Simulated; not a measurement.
All numbers below come from DFT PBE, scalar-relativistic, plane waves, PAW. All cells share a 420 eV cutoff and Γ-centred k meshes spaced at most about 0.3 Å⁻¹ (about 0.25 or finer for metals, 2π included). No spin polarisation in the final relaxations.

All energies are static (0 K, no zero-point motion). Lower structures may exist.

Task: Order these relaxed structures of Te4Pt3 by energy, lowest first, with the energy over the lowest of them.
A.

```
Te Pt
1.0
     6.21815    0.00000    0.00000
    -3.10908    5.38508    0.00000
     0.00000    0.00000    5.21414
Te Pt
4 3
Cartesian
  3.1091 0.0000 0.0000
  -1.5545 2.6925 0.0000
  1.5545 2.6925 0.0000
  0.0000 0.0000 0.0000
  3.1091 0.0000 2.6071
  -1.5545 2.6925 2.6071
  1.5545 2.6925 2.6071
```

B.

```
Te Pt
1.0
    -3.54776    3.54776    4.14032
     3.54776   -3.54776    4.14032
     3.54776    3.54776   -4.14032
Te Pt
4 3
Direct
  0.77316 0.77316 0.54631
  0.22684 0.22684 0.45369
  0.77316 0.22684 0.00000
  0.22684 0.77316 0.00000
  0.82426 0.82426 0.00000
  0.17574 0.17574 0.00000
  0.50000 0.50000 0.00000
```

C.

```
Te Pt
1.0
     2.02149    1.16711   12.20978
    -2.02149    1.16711   12.20978
     0.00000   -2.33422   12.20978
Te Pt
4 3
Direct
  0.44658 0.44658 0.44658
  0.55342 0.55342 0.55342
  0.29560 0.29560 0.29560
  0.70440 0.70440 0.70440
  0.00000 0.00000 0.00000
  0.14659 0.14659 0.14659
  0.85341 0.85341 0.85341
```

Result: C (0 meV/atom), B (550 meV/atom), A (838 meV/atom). Forms: C R-3m; B I4/mmm; A P6/mmm. Counting Te atoms around Pt (those within 1.25 times the shortest such distance or 1.15 times the sum of covalent radii; a slash parts the counts of unlike sites): C has Pt 3/6; B has Pt 4; A has Pt 2.

No dispersion correction is applied, so the spacing and binding between layers, chains or molecules are poorly described (R-3m), and this can change margins and order among such cells. These runs have no spin–orbit coupling, which can matter for Pt and Te. The R-3m cell at 24.7 Å³/atom was relaxed from a cell as deposited in COD. Cells relaxed within their symmetry can be saddle points. Some types were kept out of the candidates beforehand, so the set may lack a known form.

Time and hardware: 3 of the runs behind this (PBE cell relaxation; inputs of 7 atoms) took 1.8 to 9.3 min of wall time each, on one thread of Intel Xeon Platinum 8259CL (Skylake/Cascade Lake). Launch command: `dft run input.yaml --threads 1 --pin off --max-ram 2560MiB --backend cpu --events-out ev --progress --plain --runs-dir out`. The hosts were shared, so the times are rough. The program was a development build.
